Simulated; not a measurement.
A relaxation computed with an electronic-structure code, from input to last step.

```yaml
crystal:
  lattice:
    - [-4.9017431611, 4.2598879839, 2.543521655]
    - [4.9017431611, -4.2598879839, 2.543521655]
    - [4.9017431611, 4.2598879839, -2.543521655]
  atoms:
    - { symbol: Si, position: [0.8502016474, 0.5923604333, 0.4417899475] }
    - { symbol: Si, position: [0.1505704858, 0.4084116999, 0.5582100525] }
    - { symbol: Si, position: [0.8502016474, 0.9084116999, 0.7578412141] }
    - { symbol: Si, position: [0.1505704858, 0.0923604333, 0.2421587859] }
    - { symbol: O, position: [0.9230070541, 0.7683549662, 0.272048792] }
    - { symbol: O, position: [0.0618791559, 0.0618791559, 0.0] }
    - { symbol: O, position: [0.4963061742, 0.2683549662, 0.3453479121] }
    - { symbol: O, position: [0.4963061742, 0.6509582621, 0.727951208] }
    - { symbol: O, position: [0.124081395, 0.2734544626, 0.3506269324] }
    - { symbol: O, position: [0.9228275302, 0.7734544626, 0.6493730676] }
    - { symbol: O, position: [0.0618791559, 0.5618791559, 0.5] }
    - { symbol: O, position: [0.9230070541, 0.1509582621, 0.6546520879] }
basis:
  ecutwfc: 500
kpoints:
  mp_grid: { grid: [6, 6, 6] }
hamiltonian:
  xc: r2scan
scf:
  occupations: { method: gaussian, width: 0.02 }
output:
  forces: true
  stress: true
  eigenvalues: true
  write_density: true
  write_potential: true
  elf: true
  volumetric_format: npy
relax:
  adjacent_minimum: "off"
  f_tol: 0.008
  max_steps: 50
  cell: { stress_tol: 0.08, p_target: 1.0 }
```

```bash
dft run input.yaml --threads 2 --pin off --max-ram 5120MiB --backend cpu --events-out ev --progress --plain --runs-dir out
```

All numbers below come from DFT r2SCAN, scalar-relativistic, plane waves, PAW.

Of 10 frames 10 are shown, positions in Å and forces in eV/Å; the SCF threshold varies from step to step. Steps run on the plane waves of an earlier cell, with a Pulay correction in the pressure. The basis is chosen afresh for the last frame, the zero of the energies, and at times for earlier ones too; energy and pressure can step there, also at an unchanged geometry. Where two frames share a geometry here, they differ by under 2 meV/atom and 0.3 GPa. The relaxation lowers the enthalpy F + PV at the target pressure, so the free energy itself can rise.

```xyz
12
Lattice="-4.9017 4.2599 2.5435 4.9017 -4.2599 2.5435 4.9017 4.2599 -2.5435" Properties=species:S:1:pos:R:3:forces:R:3 pbc="T T T" step=1 free_energy_over_end_meV_per_atom=-1.38 pressure_GPa=1.43
Si    0.9017    2.9804    2.5455   -0.0122    0.0052   -0.0002
Si    4.0001    1.2795    0.0020    0.0122   -0.0052   -0.0002
Si    4.0001    2.9804    2.5455    0.0122    0.0052   -0.0002
Si    0.9017    1.2795    0.0020   -0.0122   -0.0052   -0.0002
O     0.5754    1.8177    3.6101   -0.0694   -0.0726   -0.0511
O     0.0000    0.0000    0.3148    0.0000    0.0000    0.0776
O     0.5754    2.4422    1.0665   -0.0694    0.0726   -0.0511
O     4.3263    2.4422    1.0665    0.0694    0.0726   -0.0511
O     2.4509    0.8573    0.1193    0.0000   -0.0892    0.0249
O     2.4509    3.4026    2.6628    0.0000    0.0892    0.0249
O     4.9017    0.0000    0.3148    0.0000    0.0000    0.0776
O    -0.5754    6.0776    1.0665    0.0694   -0.0726   -0.0511
12
Lattice="-4.9004 4.2620 2.5435 4.9004 -4.2620 2.5435 4.9004 4.2620 -2.5435" Properties=species:S:1:pos:R:3:forces:R:3 pbc="T T T" step=2 free_energy_over_end_meV_per_atom=-1.56 pressure_GPa=1.24
Si    0.9001    2.9815    2.5454    0.0042   -0.0015   -0.0015
Si    4.0004    1.2805    0.0019   -0.0042    0.0015   -0.0015
Si    4.0004    2.9815    2.5454   -0.0042   -0.0015   -0.0015
Si    0.9001    1.2805    0.0019    0.0042    0.0015   -0.0015
O     0.5725    1.8167    3.6087   -0.0525   -0.0613   -0.0429
O     0.0000    0.0000    0.3170    0.0000    0.0000    0.0708
O     0.5725    2.4452    1.0651   -0.0525    0.0613   -0.0429
O     4.3279    2.4452    1.0651    0.0525    0.0613   -0.0429
O     2.4502    0.8581    0.1200    0.0000   -0.0587    0.0179
O     2.4502    3.4039    2.6636    0.0000    0.0587    0.0179
O     4.9004    0.0000    0.3170    0.0000    0.0000    0.0708
O    -0.5725    6.0787    1.0651    0.0525   -0.0613   -0.0429
12
Lattice="-4.8861 4.2686 2.5382 4.8861 -4.2686 2.5382 4.8861 4.2686 -2.5382" Properties=species:S:1:pos:R:3:forces:R:3 pbc="T T T" step=3 free_energy_over_end_meV_per_atom=-1.72 pressure_GPa=0.69
Si    0.8900    2.9836    2.5396    0.0254    0.0016   -0.0002
Si    3.9962    1.2850    0.0014   -0.0254   -0.0016   -0.0002
Si    3.9962    2.9836    2.5396   -0.0254    0.0016   -0.0002
Si    0.8900    1.2850    0.0014    0.0254   -0.0016   -0.0002
O     0.5543    1.8058    3.5907    0.0238   -0.0203   -0.0155
O     0.0000    0.0000    0.3329    0.0000    0.0000    0.0418
O     0.5543    2.4628    1.0525    0.0238    0.0203   -0.0155
O     4.3318    2.4628    1.0525   -0.0238    0.0203   -0.0155
O     2.4431    0.8629    0.1250    0.0000    0.0707   -0.0104
O     2.4431    3.4057    2.6632    0.0000   -0.0707   -0.0104
O     4.8861    0.0000    0.3329    0.0000    0.0000    0.0418
O    -0.5543    6.0745    1.0525   -0.0238   -0.0203   -0.0155
12
Lattice="-4.9041 4.2333 2.5196 4.9041 -4.2333 2.5196 4.9041 4.2333 -2.5196" Properties=species:S:1:pos:R:3:forces:R:3 pbc="T T T" step=4 free_energy_over_end_meV_per_atom=-1.21 pressure_GPa=1.01
Si    0.9026    2.9664    2.5208    0.0420   -0.0641   -0.0105
Si    4.0015    1.2669    0.0012   -0.0420    0.0641   -0.0105
Si    4.0015    2.9664    2.5208   -0.0420   -0.0641   -0.0105
Si    0.9026    1.2669    0.0012    0.0420    0.0641   -0.0105
O     0.5771    1.7585    3.5410    0.0061   -0.0273   -0.0105
O     0.0000    0.0000    0.3622    0.0000    0.0000    0.0436
O     0.5771    2.4749    1.0214    0.0061    0.0273   -0.0105
O     4.3270    2.4749    1.0214   -0.0061    0.0273   -0.0105
O     2.4520    0.8390    0.1393    0.0000    0.0088   -0.0017
O     2.4520    3.3943    2.6589    0.0000   -0.0088   -0.0017
O     4.9041    0.0000    0.3622    0.0000    0.0000    0.0436
O    -0.5771    5.9918    1.0214   -0.0061   -0.0273   -0.0105
12
Lattice="-4.9149 4.2034 2.5058 4.9149 -4.2034 2.5058 4.9149 4.2034 -2.5058" Properties=species:S:1:pos:R:3:forces:R:3 pbc="T T T" step=5 free_energy_over_end_meV_per_atom=-0.47 pressure_GPa=0.99
Si    0.9114    2.9482    2.5066   -0.0005   -0.0003    0.0048
Si    4.0035    1.2552    0.0009    0.0005    0.0003    0.0048
Si    4.0035    2.9482    2.5066    0.0005   -0.0003    0.0048
Si    0.9114    1.2552    0.0009   -0.0005    0.0003    0.0048
O     0.5941    1.7146    3.5003    0.0000    0.0057   -0.0073
O     0.0000    0.0000    0.3894    0.0000    0.0000    0.0032
O     0.5941    2.4889    0.9945    0.0000   -0.0057   -0.0073
O     4.3208    2.4889    0.9945    0.0000   -0.0057   -0.0073
O     2.4574    0.8204    0.1527    0.0000   -0.0010    0.0020
O     2.4574    3.3830    2.6585    0.0000    0.0010    0.0020
O     4.9149    0.0000    0.3894    0.0000    0.0000    0.0032
O    -0.5941    5.9180    0.9945    0.0000    0.0057   -0.0073
12
Lattice="-4.9270 4.1912 2.4997 4.9270 -4.1912 2.4997 4.9270 4.1912 -2.4997" Properties=species:S:1:pos:R:3:forces:R:3 pbc="T T T" step=6 free_energy_over_end_meV_per_atom=-0.19 pressure_GPa=1.01
Si    0.9187    2.9432    2.5006   -0.0050   -0.0020   -0.0038
Si    4.0083    1.2481    0.0009    0.0050    0.0020   -0.0038
Si    4.0083    2.9432    2.5006    0.0050   -0.0020   -0.0038
Si    0.9187    1.2481    0.0009   -0.0050    0.0020   -0.0038
O     0.6051    1.7017    3.4855    0.0043   -0.0088    0.0076
O     0.0000    0.0000    0.3963    0.0000    0.0000   -0.0097
O     0.6051    2.4895    0.9858    0.0043    0.0088    0.0076
O     4.3219    2.4895    0.9858   -0.0043    0.0088    0.0076
O     2.4635    0.8092    0.1572    0.0000   -0.0142    0.0020
O     2.4635    3.3821    2.6569    0.0000    0.0142    0.0020
O     4.9270    0.0000    0.3963    0.0000    0.0000   -0.0097
O    -0.6051    5.8930    0.9858   -0.0043   -0.0088    0.0076
12
Lattice="-4.9331 4.1867 2.4997 4.9331 -4.1867 2.4997 4.9331 4.1867 -2.4997" Properties=species:S:1:pos:R:3:forces:R:3 pbc="T T T" step=7 free_energy_over_end_meV_per_atom=-0.22 pressure_GPa=1.01
Si    0.9235    2.9419    2.5007   -0.0038   -0.0004   -0.0012
Si    4.0096    1.2448    0.0010    0.0038    0.0004   -0.0012
Si    4.0096    2.9419    2.5007    0.0038   -0.0004   -0.0012
Si    0.9235    1.2448    0.0010   -0.0038    0.0004   -0.0012
O     0.6134    1.6991    3.4850    0.0024   -0.0058    0.0034
O     0.0000    0.0000    0.3952    0.0000    0.0000   -0.0057
O     0.6134    2.4876    0.9853    0.0024    0.0058    0.0034
O     4.3196    2.4876    0.9853   -0.0024    0.0058    0.0034
O     2.4665    0.8000    0.1590    0.0000   -0.0113    0.0013
O     2.4665    3.3867    2.6587    0.0000    0.0113    0.0013
O     4.9331    0.0000    0.3952    0.0000    0.0000   -0.0057
O    -0.6134    5.8858    0.9853   -0.0024   -0.0058    0.0034
12
Lattice="-4.9390 4.1822 2.4997 4.9390 -4.1822 2.4997 4.9390 4.1822 -2.4997" Properties=species:S:1:pos:R:3:forces:R:3 pbc="T T T" step=8 free_energy_over_end_meV_per_atom=-0.24 pressure_GPa=1.01
Si    0.9282    2.9406    2.5008   -0.0018    0.0003    0.0009
Si    4.0108    1.2415    0.0011    0.0018   -0.0003    0.0009
Si    4.0108    2.9406    2.5008    0.0018    0.0003    0.0009
Si    0.9282    1.2415    0.0011   -0.0018   -0.0003    0.0009
O     0.6218    1.6965    3.4847    0.0007   -0.0020   -0.0002
O     0.0000    0.0000    0.3941    0.0000    0.0000   -0.0017
O     0.6218    2.4856    0.9849    0.0007    0.0020   -0.0002
O     4.3171    2.4856    0.9849   -0.0007    0.0020   -0.0002
O     2.4695    0.7906    0.1608    0.0000   -0.0069    0.0004
O     2.4695    3.3915    2.6606    0.0000    0.0069    0.0004
O     4.9390    0.0000    0.3941    0.0000    0.0000   -0.0017
O    -0.6218    5.8787    0.9849   -0.0007   -0.0020   -0.0002
12
Lattice="-4.9595 4.1665 2.4970 4.9595 -4.1665 2.4970 4.9595 4.1665 -2.4970" Properties=species:S:1:pos:R:3:forces:R:3 pbc="T T T" step=9 free_energy_over_end_meV_per_atom=-0.18 pressure_GPa=0.96
Si    0.9435    2.9363    2.4983   -0.0053    0.0031    0.0039
Si    4.0159    1.2302    0.0013    0.0053   -0.0031    0.0039
Si    4.0159    2.9363    2.4983    0.0053    0.0031    0.0039
Si    0.9435    1.2302    0.0013   -0.0053   -0.0031    0.0039
O     0.6484    1.6851    3.4770    0.0006    0.0042   -0.0010
O     0.0000    0.0000    0.3942    0.0000    0.0000   -0.0047
O     0.6484    2.4814    0.9800    0.0006   -0.0042   -0.0010
O     4.3111    2.4814    0.9800   -0.0006   -0.0042   -0.0010
O     2.4797    0.7617    0.1671    0.0000    0.0020   -0.0010
O     2.4797    3.4048    2.6641    0.0000   -0.0020   -0.0010
O     4.9595    0.0000    0.3942    0.0000    0.0000   -0.0047
O    -0.6484    5.8516    0.9800   -0.0006    0.0042   -0.0010
12
Lattice="-4.9595 4.1665 2.4970 4.9595 -4.1665 2.4970 4.9595 4.1665 -2.4970" Properties=species:S:1:pos:R:3:forces:R:3 pbc="T T T" step=10 free_energy_over_end_meV_per_atom=0.00 pressure_GPa=0.97
Si    0.9435    2.9363    2.4983   -0.0053    0.0031    0.0039
Si    4.0159    1.2302    0.0013    0.0053   -0.0031    0.0039
Si    4.0159    2.9363    2.4983    0.0053    0.0031    0.0039
Si    0.9435    1.2302    0.0013   -0.0053   -0.0031    0.0039
O     0.6484    1.6851    3.4770    0.0005    0.0041   -0.0010
O     0.0000    0.0000    0.3942    0.0000    0.0000   -0.0047
O     0.6484    2.4814    0.9800    0.0005   -0.0041   -0.0010
O     4.3111    2.4814    0.9800   -0.0005   -0.0041   -0.0010
O     2.4797    0.7617    0.1671    0.0000    0.0019   -0.0010
O     2.4797    3.4048    2.6641    0.0000   -0.0019   -0.0010
O     4.9595    0.0000    0.3942    0.0000    0.0000   -0.0047
O    -0.6484    5.8516    0.9800   -0.0005    0.0041   -0.0010
```

It took 6.7 min on 2 threads of Intel(R) Xeon(R) Platinum 8259CL CPU @ 2.50GHz (Skylake/Cascade Lake) (shared host), peak memory 1.3 GiB.